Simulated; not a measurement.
## TiNi: band structure with LDA

The system is TiNi.

```xyz
2
Lattice="2.9881 0.0000 0.0000 0.0000 2.9881 0.0000 0.0000 0.0000 2.9881" Properties=species:S:1:pos:R:3 pbc="T T T"
Ni    0.0000    0.0000    0.0000
Ti    1.4940    1.4940    1.4940
```

The cell comes from a database or a generator and needn't be the stable form of this composition.

* Program: an electronic-structure code
* Task: band structure
* Functional: LDA
* Potentials or basis: all-electron LAPW, scalar-relativistic
* Cutoff: 279 eV (chosen from the basis error)
* Basis error allowed: 0.001 eV/atom
* k mesh: 9 × 9 × 9
* Occupations: fermi-dirac, width 0.05 eV
* Spin: collinear spin, ferromagnetic start
* Starting moments: [1.0, 1.0] μB

| Item | Value |
| --- | --- |
| Pressure | -8.8 GPa |
| Band gap along the path | none (metal or under the smearing width) |
| Net moment | 0.00 μB per cell |
| Absolute moment | 0.00 μB per cell |

Levels at the corners of the path, in eV from the Fermi level:
Spin up:
| point | band 13 | band 14 | band 15 | band 16 | band 17 | band 18 |
| --- | --- | --- | --- | --- | --- | --- |
| Γ | -2.03 | -2.03 | 0.43 | 0.43 | 2.60 | 2.60 |
| X | -2.14 | -1.72 | -0.77 | -0.64 | 0.61 | 0.61 |
| M | -1.32 | -0.78 | 0.51 | 0.51 | 0.90 | 2.30 |
| Γ | -2.03 | -2.03 | 0.43 | 0.43 | 2.60 | 2.60 |
| R | -2.17 | -2.17 | -1.29 | -1.29 | 3.12 | 3.12 |
| X | -2.14 | -1.72 | -0.77 | -0.64 | 0.61 | 0.61 |
Spin down:
| point | band 13 | band 14 | band 15 | band 16 | band 17 | band 18 |
| --- | --- | --- | --- | --- | --- | --- |
| Γ | -2.03 | -2.03 | 0.43 | 0.43 | 2.60 | 2.60 |
| X | -2.14 | -1.72 | -0.77 | -0.64 | 0.61 | 0.61 |
| M | -1.32 | -0.78 | 0.51 | 0.51 | 0.90 | 2.30 |
| Γ | -2.03 | -2.03 | 0.43 | 0.43 | 2.60 | 2.60 |
| R | -2.17 | -2.17 | -1.29 | -1.29 | 3.12 | 3.12 |
| X | -2.14 | -1.72 | -0.77 | -0.64 | 0.61 | 0.61 |

Run time: 15 s on 2 threads of Arm Neoverse V1, with other jobs on the host, peak memory 0.41 GiB.

Caveat: the starting moments weren't kept.
